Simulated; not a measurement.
The system is NiHg.

```
Hg Ni
1.0
     2.98399    0.00000    0.00000
     0.00000    2.98399    0.00000
     0.00000    0.00000    3.14000
Hg Ni
1 1
Direct
  0.00000 0.00000 0.00000
  0.50000 0.50000 0.50000
```

Base run:

```yaml
Program: an electronic-structure code
Functional: RPBE
Potentials_or_basis: all-electron LAPW, scalar-relativistic
Cutoff: 290 eV (chosen from the basis error)
Basis_error_allowed: 0.001 eV/atom
k_mesh: 9 × 9 × 9
Occupations: gaussian, width 0.1 eV
Spin: collinear spin, ferromagnetic start
Starting_moments: "[0.0, 1.0] μB"
```

Its results: band gap on the k mesh none (metal or under the smearing width); pressure 22.9 GPa; net moment 0.00 μB per cell.

**Question.** The run is repeated on the same cell with these changes: functional from RPBE to LDA; occupations from gaussian, width 0.1 eV to gaussian, width 0.02 eV. What comes out?

**Answer.** Band gap on the k mesh none (metal or under the smearing width); pressure 3.3 GPa; net moment 0.00 μB per cell.

Caveats: the starting moments weren't kept; so large a pressure means that the cell lies far from this level's equilibrium, or that cutoff or potentials fall short (some runs).

Wall-clock times with 2 atoms in the input: RPBE single point, 40 s; LDA single point, 55 s. They ran on 2 threads of Intel Xeon at 2.7 GHz. The times give a sense of scale, and aren't a controlled comparison. The hosts were shared with other jobs. The program was a development build.
